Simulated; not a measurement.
SiBr4: field gradients at two levels of theory

Cell: a Materials Project structure (computed, not necessarily an observed phase), atoms as given.

```
CELL_PARAMETERS angstrom
10.40613 0.00000 0.00000
0.00000 6.82305 0.00000
-2.36193 0.00000 10.30772
ATOMIC_POSITIONS crystal
Si 0.75056 0.92454 0.85701
Si 0.75056 0.57546 0.35701
Si 0.24944 0.07546 0.14299
Si 0.24944 0.42454 0.64299
Br 0.08384 0.57315 0.70001
Br 0.29849 0.57886 0.47775
Br 0.57835 0.92637 0.69347
Br 0.19376 0.37963 0.08847
Br 0.29849 0.92114 0.97775
Br 0.42165 0.42637 0.80653
Br 0.80624 0.62037 0.91153
Br 0.91616 0.42685 0.29999
Br 0.91616 0.07315 0.79999
Br 0.42165 0.07363 0.30653
Br 0.70151 0.42114 0.52225
Br 0.80624 0.87963 0.41153
Br 0.70151 0.07886 0.02225
Br 0.19376 0.12037 0.58847
Br 0.08384 0.92685 0.20001
Br 0.57835 0.57363 0.19347
```

Atom numbers follow the list; atoms alike are taken as one site, whose name carries the number of the first.

First run. Level of theory: DFT, PBE, plane waves and PAW, scalar-relativistic, 420 eV cutoff, Γ-centred 3×4×3 k-points, Fermi–Dirac smearing 0.02 eV.

```tsv
site	atom	V_zz (10²¹ V/m²)	η
Si	1	-0.035	0.72
Br5	5	49.5	0.01
Br6	6	49.9	0.02
Br7	7	49.9	0.02
Br8	8	49.7	0.01
```

Second run. The same atoms and settings, except that the functional is r2SCAN and the cutoff is 500 eV.

Question: What does the second run give?

Answer: 

```csv
site,atom,V_zz,η,change of V_zz
Si,1,-0.037,0.77,0.00
Br5,5,49.2,0.01,-0.32
Br6,6,49.6,0.02,-0.29
Br7,7,49.5,0.02,-0.35
Br8,8,49.4,0.01,-0.31
```

The largest change of V_zz is on Br7, from 49.9 to 49.5. In per cent, |V_zz| changes by -1 on Br (all sites that start above 0.5).

Run times: of two timed runs behind this (inputs of 20 atoms), the shorter needed 84 s of wall time and the longer 3.1 min, on one thread of Arm Neoverse V2. Launch command: `dft run input.yaml --threads 1 --pin off --max-ram 2560MiB --backend cpu --events-out ev --progress --plain --runs-dir out`. The hosts were shared, and the program was a development build.
